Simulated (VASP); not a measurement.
TiBr3:

```
Ti Br
1.0
     6.42400    0.00000    0.00000
     3.20732    5.58220    0.00000
     3.19360    1.85874    6.22139
Ti Br
2 6
Direct
  0.33700 0.82550 0.99860
  0.66300 0.17450 0.00140
  0.08110 0.92360 0.75830
  0.91890 0.07640 0.24170
  0.26160 0.41970 0.24320
  0.73840 0.58030 0.75680
  0.57580 0.76320 0.24170
  0.42420 0.23680 0.75830
```

Base run:

```yaml
Program: VASP 6.6.1
Functional: PBEsol
Potentials_or_basis: VASP PAW PBE potentials, release 64 (Ti_sv, Br)
Cutoff: 450 eV
k_mesh: 4 × 4 × 4
Occupations: gaussian, width 0.05 eV
Spin: collinear spin, ferromagnetic start
Starting_moments: "[1.0, 1.0, 0.0, 0.0, 0.0, 0.0, 0.0, 0.0] μB"
Hubbard_terms: Ti d U = 3 eV
```

Its results: band gap on the k mesh 1.12 eV, indirect (least direct gap 1.20 eV); pressure -0.1 GPa; net moment 2.00 μB per cell; site moments Ti +0.92; Br -0.02, -0.01 μB; largest force 0.285 eV/Å.

Question: The run is repeated on the same cell with these changes: moments at the start from [1.0, 1.0, 0.0, 0.0, 0.0, 0.0, 0.0, 0.0] to [1.0, -1.0, 0.0, 0.0, 0.0, 0.0, 0.0, 0.0. What comes out?

Answer: Band gap on the k mesh 1.51 eV, indirect (least direct gap 1.54 eV); pressure -0.1 GPa; net moment 0.00 μB per cell; site moments Ti +0.90, -0.90; Br -0.01, +0.01, -0.00, +0.00 μB; largest force 0.330 eV/Å.

Caveats: the PAW data sets were made with another functional, which shifts forces and pressure a little.

A k mesh can miss the band edges.

Run times: of two timed runs behind this (PBEsol+U single point; inputs of 8 atoms), the shorter took 22 min of wall time and the longer 35 min, on one MPI rank of Intel Xeon Platinum 8559C (Emerald Rapids). Launch command: `mpirun -np 1 vasp_std > vasp.out`. The hosts were shared, so the times are rough.
